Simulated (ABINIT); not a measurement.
# GaSe (R3m) in ABINIT: a series of runs

Aim: see how the results for GaSe move with the level of theory and the settings. Levels: r2SCAN, LDA, PBEsol. Tasks: band structure.

Everything below comes from runs of ABINIT 10.8.3 (patched build). Logs are shortened: lines on timing, memory, paths and dates and some standing lists are left out, and cuts for length are marked. The log counts tension as positive stress, the text compression.

## 1. The crystal as given

It takes space group R3m (No. 160, trigonal). The conventional cell has a = 3.774 Å, b = 3.774 Å, c = 26.114 Å, α = 90.00°, β = 90.00°, γ = 120.00°. Se (site symmetry 3m) is surrounded by 3 Ga at 2.47 Å. Around Se (site symmetry 3m) lie 3 Ga at 2.47 Å. Ga (site symmetry 3m) is surrounded by 1 Ga at 2.44 Å and 3 Se at 2.47 Å. Ga (site symmetry 3m) has 1 Ga at 2.44 Å and 3 Se at 2.47 Å as nearest neighbours.

Measurements of this composition are mostly on another form, of space group No. 187.

## 2. Band structure, r2SCAN

Contents of run.abi:

```
# Datasets: ground state, then fixed potential
ndtset 2

# Pseudopotentials
pp_dirpath "./"
pseudos "Se.GGA_PBE-JTH.xml, Ga.GGA_PBE-JTH.xml"

# Structure
acell 3*1.0
rprim
     3.5660837737     2.0588794267    16.4494964066
    -3.5660837737     2.0588794267    16.4494964066
     0.0000000000    -4.1177588534    16.4494964066
ntypat 2
znucl 34 31
natom 4
typat 1 1 2 2
xcart
     0.0000000000     0.0000000000    28.4234797934
     0.0000000000     0.0000000000    37.3899867831
     0.0000000000     0.0000000000    47.0557347234
     0.0000000000     0.0000000000     2.3101725392

# Plane-wave basis
ecut 20.0
pawecutdg 40.0

# Exchange and correlation
ixc -497498
usekden 1
pawxcdev 0

# Bands and occupations
occopt 3
tsmear 0.05 eV

# SCF cycle
nstep 100

# Output
iomode 3
prtwf 0
prteig 0
prtebands 0
prtden1 1
prtkden1 1

# Dataset 1
kptopt1 1
ngkpt1 7 7 7
nshiftk1 1
shiftk1 0.0 0.0 0.0
nband1 23
tolvrs1 1.0e-7

# Dataset 2: bands along G-L-B1
iscf2 -2
getden2 1
getkden2 1
nband2 29
nbdbuf2 4
tolwfr2 1.0e-11
kptopt2 -2
ndivsm2 8
prteig2 1
kptbounds2
     0.0000000000     0.0000000000     0.0000000000
     0.5000000000     0.0000000000     0.0000000000
     0.5000000000     0.1771106304    -0.1771106304
```

Potentials or basis: JTH PAW PBE v2.0.

The run is started by

```sh
$ abinit run.abi > log 2>&1
```

run.abo:

```text
.Version 10.8.3 of ABINIT
 DATASET    1 : space group R3 m (#160); Bravais hR (rhombohedral)
================================================================================
 Values of the parameters that define the memory need for DATASET  1.
     intxc =       0    ionmov =       0      iscf =      17    lmnmax =      18
     lnmax =       6     mgfft =      72  mpssoang =       3    mqgrid =    3001
     natom =       4  nloc_mem =       2    nspden =       1   nspinor =       1
    nsppol =       1      nsym =       6    n1xccc =       1    ntypat =       2
    occopt =       3   xclevel =       2
       mpw =        3123          nfft =      373248          nkpt =          44
 PAW method is used; the additional fine FFT grid is defined by:
   mgfftf=       100    nfftf =   1000000
================================================================================
================================================================================

 DATASET    2 : space group R3 m (#160); Bravais hR (rhombohedral)
================================================================================
 Values of the parameters that define the memory need for DATASET  2.
     intxc =       0    ionmov =       0      iscf =      -2    lmnmax =      18
     lnmax =       6     mgfft =      72  mpssoang =       3    mqgrid =    3001
     natom =       4  nloc_mem =       2    nspden =       1   nspinor =       1
    nsppol =       1      nsym =       6    n1xccc =       1    ntypat =       2
    occopt =       3   xclevel =       2
       mpw =        3110          nfft =      373248          nkpt =          22
 PAW method is used; the additional fine FFT grid is defined by:
   mgfftf=       100    nfftf =   1000000
================================================================================
================================================================================

--------------------------------------------------------------------------------
------------- Echo of variables that govern the present computation ------------
--------------------------------------------------------------------------------
 -outvars: echo values of preprocessed input variables --------
            acell      1.0000000000E+00  1.0000000000E+00  1.0000000000E+00 Bohr
              amu      7.89600000E+01  6.97230000E+01
             ecut      2.00000000E+01 Hartree
           getden1          0
           getden2          1
          getkden1          0
          getkden2          1
             iscf1         17
             iscf2         -2
              ixc     -497498
           jdtset        1    2
           kptopt1          1
           kptopt2         -2
         kptrlatt        7    0    0      0    7    0      0    0    7
          kptrlen1     4.99251728E+01
          kptrlen2     3.00000000E+01
            natom           4
            nband1         23
            nband2         29
           nbdbuf1          0
           nbdbuf2          4
           ndtset           2
           ndivsm1          0
           ndivsm2          8
            ngfft          72      72      72
          ngfftdg         100     100     100
             nkpt1         44
             nkpt2         22
            nstep         100
             nsym           6
           ntypat           2
           occopt           3
        pawecutdg      4.00000000E+01 Hartree
         pawxcdev           0
        prtebands           0
           prteig1          0
           prteig2          1
          prtkden           1
            prtwf           0
            rprim      3.5660837737E+00  2.0588794267E+00  1.6449496407E+01
                      -3.5660837737E+00  2.0588794267E+00  1.6449496407E+01
                       0.0000000000E+00 -4.1177588534E+00  1.6449496407E+01
           shiftk1     0.00000000E+00  0.00000000E+00  0.00000000E+00
           shiftk2     5.00000000E-01  5.00000000E-01  5.00000000E-01
          spgroup         160
           tolvrs1     1.00000000E-07
           tolvrs2     0.00000000E+00
           tolwfr1     0.00000000E+00
           tolwfr2     1.00000000E-11
           tsmear      1.83746611E-03 Hartree
            typat      1  1  2  2
[... 493 lines left out ...]
  6.08E-12  5.39E-12  7.57E-12  5.16E-12  7.02E-12  3.85E-12  9.13E-12  3.93E-12
  7.81E-12  3.96E-12  2.87E-12  3.99E-12  3.55E-12  5.78E-12  2.51E-12  3.40E-12
  6.28E-12  9.62E-12  7.91E-11  6.91E-10  1.19E-06
 -5.3451E-01 -5.3175E-01 -5.2896E-01 -5.2607E-01 -5.2316E-01 -5.2231E-01
 -5.2191E-01 -5.1822E-01 -5.1795E-01 -5.1244E-01 -4.3324E-01 -4.2986E-01
 -2.3619E-01 -1.9656E-01 -1.3373E-01 -1.1839E-01 -6.6957E-02 -4.6210E-02
 -4.0663E-02  1.1882E-01  1.5393E-01  2.0339E-01  2.3636E-01  2.8364E-01
  3.2621E-01  3.2722E-01  3.5094E-01  3.6831E-01  3.9314E-01

Result for kinetic energy density :

--------------------------------------------------------------------------------
 Total kinetic energy density [Ha/Bohr^3]
)     Maximum=    3.2182E-01  at reduced coord.    0.0200    0.9000    0.9100
)     Minimum=    2.4130E-04  at reduced coord.    0.1700    0.1700    0.1700
   Integrated=    1.6570E+01
--------------------------------------------------------------------------------

--- !ResultsGS
iteration_state: {dtset: 2, }
comment   : Summary of ground state results
lattice_vectors:
- [  3.5660838,   2.0588794,  16.4494964, ]
- [ -3.5660838,   2.0588794,  16.4494964, ]
- [  0.0000000,  -4.1177589,  16.4494964, ]
lattice_lengths: [  16.95706,   16.95706,   16.95706, ]
lattice_angles: [ 24.280,  24.280,  24.280, ] # degrees, (23, 13, 12)
lattice_volume:   7.2464669E+02
convergence: {deltae:  0.000E+00, res2:  0.000E+00, residm:  9.953E-12, diffor:  0.000E+00, }
etotal    :  -1.43180138E+02
entropy   :   0.00000000E+00
fermie    :   6.31893127E-02
cartesian_stress_tensor: null
pressure_GPa: null
xred      :
- [  5.7597E-01,   5.7597E-01,   5.7597E-01, Se]
- [  7.5767E-01,   7.5767E-01,   7.5767E-01, Se]
- [  9.5354E-01,   9.5354E-01,   9.5354E-01, Ga]
- [  4.6813E-02,   4.6813E-02,   4.6813E-02, Ga]
cartesian_forces: null
force_length_stats: {min: null, max: null, mean: null, }
...

 Integrated electronic density in atomic spheres:
 ------------------------------------------------
 Atom  Sphere_radius  Integrated_density
    1        2.21132          3.98754980
    2        2.21132          3.98498309
    3        2.10359         11.02629941
    4        2.10359         11.02591834

================================================================================

 ----iterations are completed or convergence reached----

 Mean square residual over all n,k,spin=   57.881E-13; max=  99.526E-13
 reduced coordinates (array xred) for    4 atoms
       0.575974670001      0.575974670001      0.575974670001
       0.757672370000      0.757672370000      0.757672370000
       0.953539520001      0.953539520001      0.953539520001
       0.046813440000      0.046813440000      0.046813440000

 cartesian coordinates (angstrom) at end:
    1     -0.00000000000000     0.00000000000000    15.04105775102516
    2     -0.00000000000000    -0.00000000000000    19.78592890815789
    3      0.00000000000000     0.00000000000000    24.90082244102726
    4     -0.00000000000000     0.00000000000000     1.22249066016921
 length scales=  1.000000000000  1.000000000000  1.000000000000 bohr
              =  0.529177210544  0.529177210544  0.529177210544 angstroms
 Eigenvalues (hartree) for nkpt=  22  k points:
 kpt#   1, nband= 29, wtk=  1.00000, kpt=  0.0000  0.0000  0.0000 (reduced coord)
  -0.53063   -0.52586   -0.52586   -0.52343   -0.52343   -0.52303   -0.52303   -0.51803
  -0.51703   -0.51703   -0.49667   -0.48518   -0.21792   -0.10084   -0.01123   -0.01123
  -0.00704   -0.00704   -0.00340    0.11601    0.14039    0.20012    0.20012    0.25556
   0.25556    0.29336    0.30293    0.38407    0.40681
 kpt#   2, nband= 29, wtk=  1.00000, kpt=  0.0385  0.0000  0.0000 (reduced coord)
  -0.53064   -0.52606   -0.52585   -0.52370   -0.52341   -0.52305   -0.52302   -0.51813
  -0.51703   -0.51676   -0.49595   -0.48458   -0.21756   -0.10110   -0.01822   -0.01223
  -0.01126   -0.00792   -0.00043    0.11989    0.14446    0.19682    0.20130    0.25374
   0.25739    0.29441    0.30290    0.38221    0.40684
 kpt#   3, nband= 29, wtk=  1.00000, kpt=  0.0769  0.0000  0.0000 (reduced coord)
  -0.53069   -0.52658   -0.52583   -0.52439   -0.52334   -0.52308   -0.52298   -0.51829
  -0.51704   -0.51619   -0.49385   -0.48283   -0.21654   -0.10212   -0.03187   -0.02190
  -0.01508   -0.01046    0.00251    0.12930    0.15413    0.18956    0.20462    0.24923
   0.26269    0.29534    0.30322    0.37813    0.40648
 kpt#   4, nband= 29, wtk=  1.00000, kpt=  0.1154  0.0000  0.0000 (reduced coord)
  -0.53079   -0.52726   -0.52579   -0.52533   -0.52322   -0.52313   -0.52291   -0.51841
[... 79 lines left out ...]
  -0.53450   -0.53170   -0.52896   -0.52603   -0.52323   -0.52225   -0.52191   -0.51835
  -0.51783   -0.51245   -0.43434   -0.43048   -0.23642   -0.19692   -0.12948   -0.11433
  -0.07364   -0.04313   -0.03777    0.12342    0.15294    0.19709    0.23808    0.26716
   0.30297    0.33188    0.36729    0.37351    0.38581
 kpt#  21, nband= 29, wtk=  1.00000, kpt=  0.5000  0.1550 -0.1550 (reduced coord)
  -0.53451   -0.53174   -0.52896   -0.52607   -0.52316   -0.52231   -0.52191   -0.51823
  -0.51795   -0.51244   -0.43335   -0.42977   -0.23620   -0.19656   -0.13345   -0.11848
  -0.06914   -0.04521   -0.03909    0.11983    0.15409    0.20020    0.23612    0.28034
   0.32080    0.33354    0.36240    0.37031    0.38113
 kpt#  22, nband= 29, wtk=  1.00000, kpt=  0.5000  0.1771 -0.1771 (reduced coord)
  -0.53451   -0.53175   -0.52896   -0.52607   -0.52316   -0.52231   -0.52191   -0.51822
  -0.51795   -0.51244   -0.43324   -0.42986   -0.23619   -0.19656   -0.13373   -0.11839
  -0.06696   -0.04621   -0.04066    0.11882    0.15393    0.20339    0.23636    0.28364
   0.32621    0.32722    0.35094    0.36831    0.39314

== END DATASET(S) ==============================================================
================================================================================

 -outvars: echo values of variables after computation  --------
            acell      1.0000000000E+00  1.0000000000E+00  1.0000000000E+00 Bohr
           etotal1    -1.4318013830E+02
            fcart1    -4.6302308045E-20 -3.9776490981E-21  1.7800404662E-05
                      -5.7338650749E-20  2.4031659938E-20  1.3013671370E-04
                      -3.1895544302E-21 -9.4617962124E-20 -5.2882881508E-04
                       1.0683051322E-19  7.4563951283E-20  3.8089169672E-04
            rprim      3.5660837737E+00  2.0588794267E+00  1.6449496407E+01
                      -3.5660837737E+00  2.0588794267E+00  1.6449496407E+01
                       0.0000000000E+00 -4.1177588534E+00  1.6449496407E+01
           strten1    -4.7378677453E-06 -4.7378677573E-06 -8.0326337314E-06
                       0.0000000000E+00  0.0000000000E+00  0.0000000000E+00
           xangst     -1.1391008412E-16  3.8963007475E-18  1.5041057751E+01
                      -7.2149290462E-17 -1.1494924565E-18  1.9785928908E+01
                       1.6302204316E-17  1.0881125805E-17  2.4900822441E+01
                      -7.0475971236E-18  7.3005984854E-18  1.2224906602E+00
             xred      5.7597467000E-01  5.7597467000E-01  5.7597467000E-01
                       7.5767237000E-01  7.5767237000E-01  7.5767237000E-01
                       9.5353952000E-01  9.5353952000E-01  9.5353952000E-01
                       4.6813440000E-02  4.6813440000E-02  4.6813440000E-02
 Calculation completed.
```

Wall time 42 min (1 thread of Arm Neoverse V2, shared host); peak memory 0.79 GiB.

Results:

| Property | Result |
| --- | --- |
| Free energy | -3896.1300 eV |
| Pressure | 0.2 GPa |
| Largest force | 0.027 eV/Å |
| Band gap on the k mesh | 1.90 eV, direct |
| Band gap along the path | 2.71 eV, indirect (least direct gap 3.23 eV) |
| Valence electrons inside the program's atomic spheres | Se 3.99, 3.98; Ga 11.03 |

Forces on the atoms (eV/Å):
```
Se   0.000  0.000  0.001
Se   0.000  0.000  0.007
Ga   0.000  0.000 -0.027
Ga   0.000  0.000  0.020
```

Levels at the corners of the path, in eV from the valence-band top:
| point | band 15 | band 16 | band 17 | band 18 | band 19 | band 20 | band 21 | band 22 | band 23 | band 24 |
| --- | --- | --- | --- | --- | --- | --- | --- | --- | --- | --- |
| Γ | -0.46 | -0.46 | -0.34 | -0.34 | -0.25 | 3.00 | 3.67 | 5.29 | 5.29 | 6.80 |
| L | -2.97 | -1.82 | -1.60 | -1.49 | -1.14 | 2.71 | 3.04 | 5.12 | 5.21 | 6.03 |
| B1 | -3.79 | -3.37 | -1.98 | -1.41 | -1.26 | 3.08 | 4.04 | 5.38 | 6.28 | 7.57 |

Caveat: totals of a meta-GGA on PAW files have another zero than those of a GGA; the PAW data sets were made with another functional, which shifts forces and pressure a little. r2SCAN opens gaps a little over a GGA but as a rule still falls short of measured ones.

## 3. Band structure, LDA

run.abi: that of step 2 with these lines changed.

```diff
@@ -5,3 +5,3 @@
 pp_dirpath "./"
-pseudos "Se.GGA_PBE-JTH.xml, Ga.GGA_PBE-JTH.xml"
+pseudos "Se.LDA_PW-JTH.xml, Ga.LDA_PW-JTH.xml"
 
@@ -24,9 +24,7 @@
 # Plane-wave basis
-ecut 20.0
-pawecutdg 40.0
+ecut 17.0
+pawecutdg 34.0
 
 # Exchange and correlation
-ixc -497498
-usekden 1
-pawxcdev 0
+ixc 7
 
@@ -45,3 +43,2 @@
 prtden1 1
-prtkden1 1
 
@@ -49,3 +46,3 @@
 kptopt1 1
-ngkpt1 7 7 7
+ngkpt1 8 8 8
 nshiftk1 1
@@ -53,3 +50,3 @@
 nband1 23
-tolvrs1 1.0e-7
+tolvrs1 1.0e-9
 
@@ -58,3 +55,2 @@
 getden2 1
-getkden2 1
 nband2 29
```

Potentials or basis: JTH PAW LDA v2.0.

The run is started by

```sh
$ abinit run.abi > log 2>&1
```

Run time: 8.2 min. Hardware: 1 thread of Intel Xeon 6975P-C (Granite Rapids), shared host; peak memory 0.38 GiB.

It converged, with:

| Quantity | Value |
| --- | --- |
| Free energy | -4844.3435 eV |
| Pressure | -2.3 GPa |
| Largest force | 0.127 eV/Å |
| Band gap on the k mesh | 1.10 eV, direct |
| Band gap along the path | 2.28 eV, indirect (least direct gap 2.65 eV) |
| Valence electrons inside the program's atomic spheres | Se 3.96; Ga 11.05 |

Forces on the atoms (eV/Å):
```
Se   0.000  0.000  0.127
Se   0.000  0.000 -0.119
Ga   0.000  0.000  0.025
Ga   0.000  0.000 -0.033
```

Stress tensor (GPa, compression positive):
```
-2.53  0.00  0.00
 0.00 -2.53  0.00
 0.00  0.00 -1.95
```

Levels at the corners of the path, in eV from the valence-band top:
| point | band 15 | band 16 | band 17 | band 18 | band 19 | band 20 | band 21 | band 22 | band 23 | band 24 |
| --- | --- | --- | --- | --- | --- | --- | --- | --- | --- | --- |
| Γ | -0.38 | -0.38 | -0.32 | -0.27 | -0.27 | 2.38 | 3.01 | 4.92 | 4.92 | 6.30 |
| L | -2.88 | -1.71 | -1.49 | -1.42 | -1.10 | 2.28 | 2.57 | 4.65 | 4.70 | 5.65 |
| B1 | -3.69 | -3.27 | -1.89 | -1.35 | -1.17 | 2.76 | 3.54 | 4.91 | 5.75 | 6.97 |

A hybrid or GW would open this gap; LDA tends to underestimate it.

## 4. Band structure, PBEsol

run.abi: that of step 3 with these lines changed.

```diff
@@ -5,3 +5,3 @@
 pp_dirpath "./"
-pseudos "Se.LDA_PW-JTH.xml, Ga.LDA_PW-JTH.xml"
+pseudos "Se.GGA_PBE-JTH.xml, Ga.GGA_PBE-JTH.xml"
 
@@ -26,5 +26,6 @@
 pawecutdg 34.0
+pawxcdev 0
 
 # Exchange and correlation
-ixc 7
+ixc -116133
```

Potentials or basis: JTH PAW PBE v2.0.

The run is started by

```sh
$ abinit run.abi > log 2>&1
```

Wall time 7.5 min (1 thread of Intel Xeon 6975P-C (Granite Rapids), shared host); peak memory 0.45 GiB.

It converged, with:

```
Free energy                                           : -4826.3551 eV
Pressure                                              : -0.5 GPa
Largest force                                         : 0.072 eV/Å
Band gap on the k mesh                                : 1.26 eV, direct
Band gap along the path                               : 2.31 eV, indirect (least direct gap 2.76 eV)
Valence electrons inside the program's atomic spheres : Se 3.96; Ga 11.03, 11.04
```

Forces on the atoms (eV/Å):
```
Se   0.000  0.000 -0.064
Se   0.000  0.000  0.072
Ga   0.000  0.000  0.062
Ga   0.000  0.000 -0.070
```

Stress tensor (GPa, compression positive):
```
-0.75  0.00  0.00
 0.00 -0.75  0.00
 0.00  0.00 -0.05
```

Levels at the corners of the path, in eV from the valence-band top:
```csv
point,band 16,band 17,band 18,band 19,band 20,band 21,band 22,band 23
Γ,-0.41,-0.30,-0.30,-0.29,2.47,3.07,4.93,4.93
L,-1.74,-1.52,-1.44,-1.11,2.31,2.62,4.65,4.72
B1,-3.30,-1.92,-1.35,-1.20,2.75,3.62,4.92,5.78
```

Caveat: the PAW data sets were made with another functional, which shifts forces and pressure a little.

## 5. Overview

```tsv
level	potentials or basis	k mesh	cutoff (eV)	fine-grid cutoff	gap on the mesh (eV)	pressure (GPa)	largest force (eV/Å)
r2SCAN	JTH PAW PBE v2.0	7 × 7 × 7	544	1088.46 eV	1.90	0.2	0.03
LDA	JTH PAW LDA v2.0	8 × 8 × 8	463	925.187 eV	1.10	-2.3	0.13
PBEsol	JTH PAW PBE v2.0	8 × 8 × 8	463	925.187 eV	1.26	-0.5	0.07
```

Alike in all rows: task band structure; no spin polarisation; cell as given; smearing fermi-dirac 0.05 eV.

Caveats: the PAW data sets were made with another functional, which shifts forces and pressure a little (some runs); totals of a meta-GGA on PAW files have another zero than those of a GGA (some runs).

Total energies depend on the potentials used, so only differences within one code and one set of settings carry meaning.
